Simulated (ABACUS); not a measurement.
# HgSe (F-43m) in ABACUS: a series of runs

Runs on HgSe. Level: PBE. Tasks: band structure, equation of state.

Program: ABACUS 3.10.1. These are calculated values, not measurements. Logs are shortened: lines on timing, memory, paths and dates and some standing lists are left out, and cuts for length are marked.

**1. The crystal as given**

Symmetry: F-43m, No. 216, cubic system. Conventional cell: a = 6.078 Å, b = 6.078 Å, c = 6.078 Å, α = 90.00°, β = 90.00°, γ = 90.00°. Hg (site symmetry -43m) is surrounded by 4 Se at 2.63 Å. Se (site symmetry -43m) has 4 Hg at 2.63 Å as nearest neighbours.

**2. Band structure, PBE**

File INPUT:

```
INPUT_PARAMETERS
suffix              HgSe
calculation         nscf
basis_type          lcao
pseudo_dir          ./
orbital_dir         ./
symmetry            -1
dft_functional      pbe
ecutwfc             100.0
pseudo_rcut         10
nspin               1
nbands              28
ks_solver           genelpa
smearing_method     fd
smearing_sigma      0.00367493
scf_thr             1e-07
scf_nmax            100
mixing_type         broyden
mixing_beta         0.7
init_chg            file
out_band            1
```

File STRU:

```
ATOMIC_SPECIES
Hg 200.5920 80_Hg_20_1.9_2.5_pbe_n_v1.0.upf
Se 78.9710 34_Se_16_1.9_2.1_pbe_n_v1.0.upf

NUMERICAL_ORBITAL
Hg_confined-atom_7au_4s3p3d1f.orb
Se_confined-atom_7au_3s3p3d1f.orb

LATTICE_CONSTANT
1.8897261246

LATTICE_VECTORS
0.0000000000 3.0390000000 3.0390000000
3.0390000000 0.0000000000 3.0390000000
3.0390000000 3.0390000000 0.0000000000

ATOMIC_POSITIONS
Direct

Hg
0.0
1
0.0000000000 0.0000000000 0.0000000000 1 1 1

Se
0.0
1
0.2500000000 0.2500000000 0.2500000000 1 1 1
```

File KPT:

```
K_POINTS
12
Line
0.00000000 0.00000000 0.00000000 10 // G
0.50000000 0.00000000 0.50000000 10 // X
0.50000000 0.25000000 0.75000000 10 // W
0.37500000 0.37500000 0.75000000 10 // K
0.00000000 0.00000000 0.00000000 10 // G
0.50000000 0.50000000 0.50000000 10 // L
0.62500000 0.25000000 0.62500000 10 // U
0.50000000 0.25000000 0.75000000 10 // W
0.50000000 0.50000000 0.50000000 10 // L
0.37500000 0.37500000 0.75000000 1 // K
0.62500000 0.25000000 0.62500000 10 // U
0.50000000 0.00000000 0.50000000 1 // X
```

Potentials or basis: SPMS ONCV 1.0 PBE, TZDP LCAO (the cutoffs set its grid).

On the command line:

```bash
$ OMP_NUM_THREADS=1 mpirun -np 4 abacus > log
```

running log:

```text
ABACUS v3.10.1

               Atomic-orbital Based Ab-initio Computation at UStc

 ------------------------------------------------------------------------------------

 READING GENERAL INFORMATION
                           global_out_dir = OUT.HgSe/
                           global_in_card = INPUT
                               pseudo_dir = ./
                              orbital_dir = ./
                                    DSIZE = 4
                                    GSIZE = 1

 READING UNITCELL INFORMATION
                                    ntype = 2
                  lattice constant (Bohr) = 1.88973
              lattice constant (Angstrom) = 1

 READING ATOM TYPE 1
                               atom label = Hg
                      L=0, number of zeta = 4
                      L=1, number of zeta = 3
                      L=2, number of zeta = 3
                      L=3, number of zeta = 1
             number of atom for this type = 1

 READING ATOM TYPE 2
                               atom label = Se
                      L=0, number of zeta = 3
                      L=1, number of zeta = 3
                      L=2, number of zeta = 3
                      L=3, number of zeta = 1
             number of atom for this type = 1

                        TOTAL ATOM NUMBER = 2
DIRECT COORDINATES
    atom                   x                   y                   z     mag                  vx                  vy                  vz
taud_Hg1            0.0000000000        0.0000000000        0.0000000000  0.0000        0.0000000000        0.0000000000        0.0000000000
taud_Se1            0.2500000000        0.2500000000        0.2500000000  0.0000        0.0000000000        0.0000000000        0.0000000000

                          Volume (Bohr^3) = 378.808
                             Volume (A^3) = 56.1334

 Lattice vectors: (Cartesian coordinate: in unit of a_0)
                   +0              +3.039              +3.039
               +3.039                  +0              +3.039
               +3.039              +3.039                  +0
 Reciprocal vectors: (Cartesian coordinate: in unit of 2 pi/a_0)
            -0.164528           +0.164528           +0.164528
            +0.164528           -0.164528           +0.164528
            +0.164528           +0.164528           -0.164528
 The esolver type has been set to : ksdft_lcao

                PAO radial cut off (Bohr) = 10

 Read in pseudopotential file is 80_Hg_20_1.9_2.5_pbe_n_v1.0.upf
                     pseudopotential type = NC
          exchange-correlation functional = PBE
                 nonlocal core correction = 1
                        valence electrons = 20
                                     lmax = 3
                           number of zeta = 4
                     number of projectors = 7
                           L of projector = 0
                           L of projector = 0
                           L of projector = 1
                           L of projector = 1
                           L of projector = 2
[... 69 lines left out ...]
----------- Double Check Mixing Parameters End ------------

 SETUP K-POINTS
                                    nspin = 1
                                   nkstot = 102
K-POINTS DIRECT COORDINATES
 KPOINTS    DIRECT_X    DIRECT_Y    DIRECT_Z  WEIGHT
       1  0.00000000  0.00000000  0.00000000  1.0000
       2  0.05000000  0.00000000  0.05000000  1.0000
       3  0.10000000  0.00000000  0.10000000  1.0000
       4  0.15000000  0.00000000  0.15000000  1.0000
       5  0.20000000  0.00000000  0.20000000  1.0000
       6  0.25000000  0.00000000  0.25000000  1.0000
[... 22 lines left out ...]
      29  0.40000000  0.35000000  0.75000000  1.0000
      30  0.38750000  0.36250000  0.75000000  1.0000
[... 72 further k points ...]

           k-point number in this process = 102
       minimum distributed K point number = 102

[... K-POINTS CARTESIAN COORDINATES: 102 rows ...]

[... K-POINTS DIRECT COORDINATES: 102 rows ...]

 SETUP PLANE WAVES FOR WAVE FUNCTIONS
     energy cutoff for wavefunc (unit:Ry) = 100
              fft grid for wave functions = [ 54, 54, 54 ]
                    number of plane waves = 7727
                         number of sticks = 511

 PARALLEL PW FOR WAVE FUNCTIONS
     PROC   COLUMNS(POT)             PW
        1            128           1931
        2            128           1933
        3            128           1933
        4            127           1930
 --------------- sum -------------------
        4            511           7727

 SET NONLOCAL PSEUDOPOTENTIAL PROJECTORS
 SET NONLOCAL PSEUDOPOTENTIAL PROJECTORS
 max number of nonlocal projetors among all species is 7

 -------------------------------------------
 NONSELF-CONSISTENT
 -------------------------------------------

 SETUP SEARCHING RADIUS FOR PROGRAM TO SEARCH ADJACENT ATOMS
                  longest orb rcut (Bohr) = 7
   longest nonlocal projector rcut (Bohr) = 2.54
                     search radius (Bohr) = 19.1
              searching radius is (Bohr)) = 19.1
         searching radius unit is (Bohr)) = 1.89
                         PeriodicBoundary = 1
                        Radius(unit:lat0) = 10.1
                                   glayer = [ 4, 4, 4 ]
                             glayer_minus = [ 3, 3, 3 ]

Find the coordinate range of the input atom(unit:lat0).
                                  min_tau = [ -18.2, -18.2, -18.2 ]
                                  max_tau = [ 19.8, 19.8, 19.8 ]
                                BoxNumber = [ 7, 7, 7 ]

 SETUP EXTENDED REAL SPACE GRID FOR GRID INTEGRATION
                          real space grid = [ 54, 54, 54 ]
                 big cell numbers in grid = [ 27, 27, 27 ]
             meshcell numbers in big cell = [ 2, 2, 2 ]
                        extended fft grid = [ 29, 29, 29 ]
                dimension of extened grid = [ 86, 86, 86 ]
                            UnitCellTotal = 125
              Atom number in sub-FFT-grid = 2
    Local orbitals number in sub-FFT-grid = 69
                                ParaV.nnr = 82267
                                 init_chg = file
 try to read charge from file
 Read in the charge density: OUT.HgSe//HgSe-CHARGE-DENSITY.restart

 LCAO ALGORITHM --------------- ION=   1  ELEC=   1--------------------------------
[... levels at 102 k points of this process ...]

 Density error is 0.00000000000
----------------------------------------------------------
     Energy           Rydberg                 eV
----------------------------------------------------------
 E_KohnSham     -556.4879595927      -7571.4071188542
 E_KS(sigma->0) -556.4877350738      -7571.4040641181
 E_Harris       -556.4879595927      -7571.4071188542
 E_band         -62.5347170193       -850.8284742799
 E_one_elec     -320.0808237538      -4354.9230235852
 E_Hartree      164.5355352726       2238.6208031869
 E_xc           -94.3965554354       -1284.3310254945
 E_Ewald        -306.5456666383      -4170.7677634893
 E_entropy(-TS) -0.0004490378        -0.0061094721
 E_descf        0.0000000000         0.0000000000
 E_exx          0.0000000000         0.0000000000
 E_Fermi        0.7012537066         9.5410461535
----------------------------------------------------------

 charge density convergence is achieved
 final etot is -7571.4071189 eV
 EFERMI = 9.5410461535 eV

 STATE ENERGY(eV) AND OCCUPATIONS    NSPIN == 1
 1/102 kpoint (Cartesian) = 0.0000 0.0000 0.0000 (1589 pws)
       1       -105.254      0.0196078
       2       -53.5780      0.0196078
       3       -53.5780      0.0196078
       4       -53.5780      0.0196078
       5       -38.1078      0.0196078
       6       -38.1078      0.0196078
[... 170 lines left out ...]
      27        24.1727        0.00000
      28        24.3212        0.00000

[... levels at 96 further k points ...]

 --------------------------------------------
 !FINAL_ETOT_IS -7571.407118854157 eV
 --------------------------------------------

 Output bands in file: OUT.HgSe/BANDS_1.dat
```

stdout:

```text
ABACUS v3.10.1

               Atomic-orbital Based Ab-initio Computation at UStc

%%%%%%%%%%%%%%%%%%%%%%%%%%%%%%%%%%%%%%%%%%%%%%%%%%%%%%%%%%%%%%%%%%%%%%%%%%%%%%%%%%%%%%%%%%%%%%%%%%%%%%%%%
 Warning: the number of valence electrons in pseudopotential > 12 for Hg: [Xe] 4f14 5d10 6s2
[... 19 lines left out ...]
 ---------------------------------------------------------
 -------------------------------------------
 NONSELF-CONSISTENT :
 -------------------------------------------
 START CHARGE      : file
 ITER       ETOT/eV          EDIFF/eV         DRHO     TIME/s
 GE1     -7.57140712e+03   0.00000000e+00   0.0000e+00   0.83
```

Run time: 1.8 s. Hardware: 4 MPI ranks of Intel Xeon Platinum 8488C (Sapphire Rapids), shared host; peak memory 0.52 GiB.

Levels at the corners of the path, in eV from the Fermi level:
```csv
point,band 15,band 16,band 17,band 18,band 19,band 20,band 21,band 22
Γ,-6.48,-0.95,-0.04,-0.04,-0.04,5.48,5.48,5.48
X,-6.11,-5.14,-2.34,-2.34,2.76,3.02,8.53,10.00
W,-5.86,-5.35,-2.78,-2.46,3.59,5.17,6.18,7.56
K,-5.95,-5.30,-2.93,-1.92,2.91,4.51,8.05,8.27
Γ,-6.48,-0.95,-0.04,-0.04,-0.04,5.48,5.48,5.48
L,-6.15,-5.56,-1.02,-1.02,1.08,6.26,6.26,7.08
U,-5.95,-5.30,-2.93,-1.92,2.91,4.51,8.05,8.27
W,-5.86,-5.35,-2.78,-2.46,3.59,5.17,6.18,7.56
L,-6.15,-5.56,-1.02,-1.02,1.08,6.26,6.26,7.08
K,-5.95,-5.30,-2.93,-1.92,2.91,4.51,8.05,8.27
U,-5.95,-5.30,-2.93,-1.92,2.91,4.51,8.05,8.27
X,-6.11,-5.14,-2.34,-2.34,2.76,3.02,8.53,10.00
```

Caveat: the atomic orbitals were generated for these runs and aren't a published set; the density is read from an earlier self-consistent run, whose mesh may be coarse; spin-orbit coupling is left out, which moves the levels of the heavy elements; the basis of atomic orbitals isn't converged, which shifts pressures, moduli and gaps.

**3. Equation of state, PBE, 26.38 Å³/atom (volume scaled by 0.94)**

File INPUT:

```
INPUT_PARAMETERS
suffix              HgSe
calculation         scf
basis_type          lcao
pseudo_dir          ./
orbital_dir         ./
latname             fcc
symmetry            1
dft_functional      pbe
ecutwfc             100
pseudo_rcut         10
nspin               1
nbands              22
ks_solver           scalapack_gvx
smearing_method     fd
smearing_sigma      0.00367493
scf_thr             1e-07
scf_nmax            100
mixing_type         broyden
mixing_beta         0.7
cal_force           1
cal_stress          1
out_mul             1
```

STRU, as its differences from that of step 2:

```diff
@@ -9,8 +9,3 @@
 LATTICE_CONSTANT
-1.8897261246
-
-LATTICE_VECTORS
-0.0000000000 3.0390000000 3.0390000000
-3.0390000000 0.0000000000 3.0390000000
-3.0390000000 3.0390000000 0.0000000000
+11.2512864238
```

File KPT:

```
K_POINTS
0
Gamma
7 7 7 0 0 0
```

Potentials or basis: SPMS ONCV 1.0 PBE, TZDP LCAO (the cutoffs set its grid).

On the command line:

```bash
$ OMP_NUM_THREADS=1 mpirun -np 4 abacus > log
```

It took 11 s on 4 MPI ranks of Intel Xeon Platinum 8488C (Sapphire Rapids), shared host; peak memory 0.56 GiB.

It converged, with:

* Free energy: -7570.9734 eV
* Pressure: 10.0 GPa
* Band gap on the k mesh: none (metal or under the smearing width)
* Mulliken charges: Hg +0.17; Se -0.17 e

Caveat: the atomic orbitals were generated for these runs and aren't a published set; Mulliken charges move with the basis; the basis of atomic orbitals isn't converged, which shifts pressures, moduli and gaps.

**4. Equation of state, PBE, 27.51 Å³/atom (volume scaled by 0.98)**

INPUT is that of step 3.

STRU, as its differences from that of step 3:

```diff
@@ -9,3 +9,3 @@
 LATTICE_CONSTANT
-11.2512864238
+11.4086674562
```

KPT is that of step 3.

On the command line:

```bash
$ OMP_NUM_THREADS=1 mpirun -np 4 abacus > log
```

Run time: 10 s. Hardware: 4 MPI ranks of Intel Xeon Platinum 8488C (Sapphire Rapids), shared host; peak memory 0.52 GiB.

Results (log left out):

```
Free energy            : -7571.0883 eV
Pressure               : 6.6 GPa
Band gap on the k mesh : none (metal or under the smearing width)
Mulliken charges       : Hg +0.18; Se -0.18 e
```

Caveat: the atomic orbitals were generated for these runs and aren't a published set; Mulliken charges move with the basis; the basis of atomic orbitals isn't converged, which shifts pressures, moduli and gaps.

**5. Equation of state, PBE, 28.63 Å³/atom (volume scaled by 1.02)**

INPUT is that of step 4.

STRU, as its differences from that of step 4:

```diff
@@ -9,3 +9,3 @@
 LATTICE_CONSTANT
-11.4086674562
+11.5618222076
```

KPT is that of step 4.

On the command line:

```bash
$ OMP_NUM_THREADS=1 mpirun -np 4 abacus > log
```

Run time: 11 s. Hardware: 4 MPI ranks of Intel Xeon Platinum 8488C (Sapphire Rapids), shared host; peak memory 0.52 GiB.

It converged, with:

- Free energy: -7571.1603 eV
- Pressure: 3.8 GPa
- Band gap on the k mesh: none (metal or under the smearing width)
- Mulliken charges: Hg +0.19; Se -0.19 e

Caveat: the atomic orbitals were generated for these runs and aren't a published set; Mulliken charges move with the basis; the basis of atomic orbitals isn't converged, which shifts pressures, moduli and gaps.

**6. Equation of state, PBE, 29.75 Å³/atom (volume scaled by 1.06)**

INPUT is that of step 5.

STRU, as its differences from that of step 5:

```diff
@@ -9,3 +9,3 @@
 LATTICE_CONSTANT
-11.5618222076
+11.7110234661
```

KPT is that of step 5.

Potentials or basis: SPMS ONCV 1.0 PBE, TZDP LCAO (the cutoffs set its grid).

On the command line:

```bash
$ OMP_NUM_THREADS=1 mpirun -np 4 abacus > log
```

Run time: 12 s. Hardware: 4 MPI ranks of Intel Xeon Platinum 8488C (Sapphire Rapids), shared host; peak memory 0.52 GiB.

Results (log left out):

```
Free energy            : -7571.1982 eV
Pressure               : 1.7 GPa
Band gap on the k mesh : none (metal or under the smearing width)
Mulliken charges       : Hg +0.20; Se -0.20 e
```

Caveat: the atomic orbitals were generated for these runs and aren't a published set; Mulliken charges move with the basis; the basis of atomic orbitals isn't converged, which shifts pressures, moduli and gaps.

**7. Equation of state, PBE**

Potentials or basis: SPMS ONCV 1.0 PBE, TZDP LCAO (the cutoffs set its grid).

No new run: the results of the series are fitted here.

What came out:

* Equilibrium volume: 30.84 Å³/atom (rough: see the caveat)
* Bulk modulus: 42 GPa (rough)

Energy against volume, from the lowest point:
```tsv
volume (Å³/atom)	energy (meV/atom)
26.383	112.41
27.505	54.98
28.628	18.99
29.751	0.00
```

Caveat: the atomic orbitals were generated for these runs and aren't a published set; the minimum lies near or beyond the end of the volumes run; the basis of atomic orbitals isn't converged, which shifts pressures, moduli and gaps. The run has no spin-orbit coupling, so splittings on Hg are missing.
